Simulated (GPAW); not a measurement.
The system is KI.

```
I K
1.0
     0.00000    3.53277    3.53277
     3.53277    0.00000    3.53277
     3.53277    3.53277    0.00000
I K
1 1
Direct
  0.50000 0.50000 0.50000
  0.00000 0.00000 0.00000
```

| Quantity | Value |
| --- | --- |
| Program | GPAW 26.7.0 |
| Task | relaxation of cell and atoms |
| Functional | RPBE |
| Potentials or basis | the program's PAW data sets (release 1.2.1) made for this functional |
| Cutoff | 600 eV |
| Basis | pw |
| k mesh | 7 × 7 × 7 |
| Occupations | fermi-dirac, width 0.05 eV |
| Spin | no spin polarisation |

At the start: pressure 1.7 GPa; volume 44.09 Å³/atom.

Problem. Where does the relaxation end?

Solution. Over 4 steps the energy falls by 33.4 meV/atom and the volume is 50.96 Å³/atom (+15.6 %); space group Fm-3m (No. 225, to 0.05 Å).

The path:
| step | energy change (eV) | largest force (eV/Å) | pressure (GPa) | volume (Å³) |
| --- | --- | --- | --- | --- |
| 1 | 0.0000 | 0.0000 | 1.73 | 88.18 |
| 2 | -0.0093 | 0.0000 | 1.57 | 89.08 |
| 3 | -0.0654 | 0.0000 | 0.19 | 100.04 |
| 4 | -0.0667 | 0.0000 | 0.03 | 101.91 |

Final structure:
```cif
data_structure
_symmetry_space_group_name_H-M 'P 1'
_symmetry_Int_Tables_number 1
_cell_length_a 5.2431
_cell_length_b 5.2431
_cell_length_c 5.2431
_cell_angle_alpha 60.000
_cell_angle_beta 60.000
_cell_angle_gamma 60.000
_cell_volume 101.91
loop_
_atom_site_label
_atom_site_type_symbol
_atom_site_fract_x
_atom_site_fract_y
_atom_site_fract_z
_atom_site_occupancy
I1 I 0.50000 0.50000 0.50000 1
K1 K 0.00000 0.00000 0.00000 1
```

Caveat: the real-space grid changes only in steps as the cell moves; the volume moved by over 15 % at a fixed basis, so the end points are rough.

Timing: the RPBE cell relaxation behind this (2 atoms in its input) needed 85 s of wall time on one thread of Arm Neoverse V1. The host was shared with other jobs, which can slow a run.
